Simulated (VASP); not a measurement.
The system is TiGa.

```
Ga Ti
1.0
     2.79596    0.00000    0.00000
     0.00000    2.79596    0.00000
     0.00000    0.00000    3.95289
Ga Ti
1 1
Direct
  0.00000 0.00000 0.00000
  0.50000 0.50000 0.50000
```

The cell comes from a database or a generator and needn't be the stable form of this composition.

| Property | Result |
| --- | --- |
| Program | VASP 6.6.1 |
| Task | single point |
| Functional | PBE |
| Potentials or basis | VASP PAW PBE potentials, release 64 (Ga_d, Ti_sv) |
| Cutoff | 520 eV |
| k mesh | 9 × 9 × 7 |
| Occupations | fermi-dirac, width 0.05 eV |
| Spin | no spin polarisation |

On this cell: pressure 2.4 GPa; largest force under 0.003 eV/Å; band gap on the k mesh none (metal or under the smearing width).

The same run follows on a disturbed copy (atoms moved at random, drawn with an rms of 0.05 Å):

```
Ga Ti
1.0
     2.79596    0.00000    0.00000
     0.00000    2.79596    0.00000
     0.00000    0.00000    3.95289
Ga Ti
1 1
Direct
  0.99424 0.00648 0.99819
  0.50032 0.51625 0.50440
```

Problem. What does the disturbed cell give?

Solution. The energy (extrapolated to zero smearing) moves by +2.2 meV/atom; pressure 2.5 GPa; largest force 0.224 eV/Å; band gap on the k mesh none (metal or under the smearing width).

Forces in eV/Å, atoms in the order of the input:
```
Ga   0.069  0.112  0.181
Ti  -0.069 -0.112 -0.181
```

Stress tensor (GPa, compression positive):
```
2.47 0.01 0.04
0.01 2.46 0.06
0.04 0.06 2.58
```

Run times: of two timed runs behind this (PBE single point; inputs of 2 atoms), the shorter took 20 s of wall time and the longer 69 s, on one MPI rank of Intel Xeon Platinum 8559C (Emerald Rapids). Launch command: `mpirun -np 1 vasp_std > vasp.out`. The hosts were shared with other jobs, which can slow a run.
